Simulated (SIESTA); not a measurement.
Here is a SIESTA 5.4.2 calculation.

File AlIr.fdf:

```
SystemName                      AlIr
SystemLabel                     AlIr
NumberOfSpecies                 2
NumberOfAtoms                   2
%block ChemicalSpeciesLabel
  1  77 Ir
  2  13 Al
%endblock ChemicalSpeciesLabel

LatticeConstant                 1.0 Ang
%block LatticeVectors
     2.9945548500     0.0000000000     0.0000000000
     0.0000000000     2.9945548500     0.0000000000
     0.0000000000     0.0000000000     2.9945548500
%endblock LatticeVectors
AtomicCoordinatesFormat         Fractional
%block AtomicCoordinatesAndAtomicSpecies
     0.5000000000     0.5000000000     0.5000000000  1  Ir
     0.0000000000     0.0000000000     0.0000000000  2  Al
%endblock AtomicCoordinatesAndAtomicSpecies

%block kgrid.MonkhorstPack
    9   0   0  0.0
    0   9   0  0.0
    0   0   9  0.0
%endblock kgrid.MonkhorstPack
XC.Functional                   LDA
XC.Authors                      PW92
PAO.BasisSize                   DZP
PAO.EnergyShift                 0.003 Ry
Mesh.Cutoff                     800 Ry
OccupationFunction              FD
ElectronicTemperature           0.05 eV
MaxSCFIterations                120
SCF.MustConverge                false
SCF.Mixer.Method                Pulay
SCF.Mixer.Weight                0.25
SCF.Mixer.History               8
SCF.DM.Tolerance                5.0e-05
SCF.H.Tolerance                 1.0e-03 eV
WriteForces                     true
Charge.Mulliken                 end
BandLinesScale                  ReciprocalLatticeVectors
%block BandLines
    1    0.000000   0.000000   0.000000  \Gamma
   11    0.000000   0.500000   0.000000  X
   11    0.500000   0.500000   0.000000  M
   15    0.000000   0.000000   0.000000  \Gamma
   18    0.500000   0.500000   0.500000  R
   15    0.000000   0.500000   0.000000  X
    1    0.500000   0.500000   0.000000  M
   11    0.500000   0.500000   0.500000  R
%endblock BandLines
%block PAO.Basis
  Ir 5
  n=5 0 2
    2.793 0.000
  n=6 0 2
    6.562 0.000
  n=5 1 2
    3.326 0.000
  n=6 1 1
    6.562
  n=5 2 2
    5.613 0.000
%endblock PAO.Basis
```

Potentials or basis: PseudoDojo 0.4 standard (LDA files), DZP (energy shift 0.003 Ry; two zetas on semicore shells).

Command:

```console
$ siesta AlIr.fdf > AlIr.out 2>&1
```

Predict the band gap on the k mesh.

none (metal or under the smearing width).

Predict the pressure.

-6.3 GPa.

Levels at the corners of the path, in eV from the Fermi level:
```
point  band 7  band 8  band 9  band 10  band 11  band 12  band 13  band 14
    Γ   -5.81   -1.73   -1.73    -1.73     4.56     4.56     4.56    10.08
    X   -5.04   -3.67   -3.67    -1.44     0.27     6.64     9.69     9.69
    M   -3.22   -3.22   -3.15    -3.15    -0.23     2.23     5.16     9.52
    Γ   -5.81   -1.73   -1.73    -1.73     4.56     4.56     4.56    10.08
    R   -6.71   -0.12   -0.12     1.40     2.13     2.13     2.13     7.77
    X   -5.04   -3.67   -3.67    -1.44     0.27     6.64     9.69     9.69
    M   -3.22   -3.22   -3.15    -3.15    -0.23     2.23     5.16     9.52
    R   -6.71   -0.12   -0.12     1.40     2.13     2.13     2.13     7.77
```

Caveat: short orbitals over semicore shells can move pressures by several GPa; the valence orbitals were made in a potential fitted to the semicore shell under them, which widens gaps by tenths of an eV or more; spin-orbit coupling is left out, which moves the levels of the heavy elements; the basis of atomic orbitals isn't converged, which shifts pressures, moduli and gaps.

Timing: the LDA band structure behind this (2 atoms in its input) took 82 s of wall time on one thread of Intel Xeon 6975P-C (Granite Rapids). The host was shared with other jobs, which can slow a run.
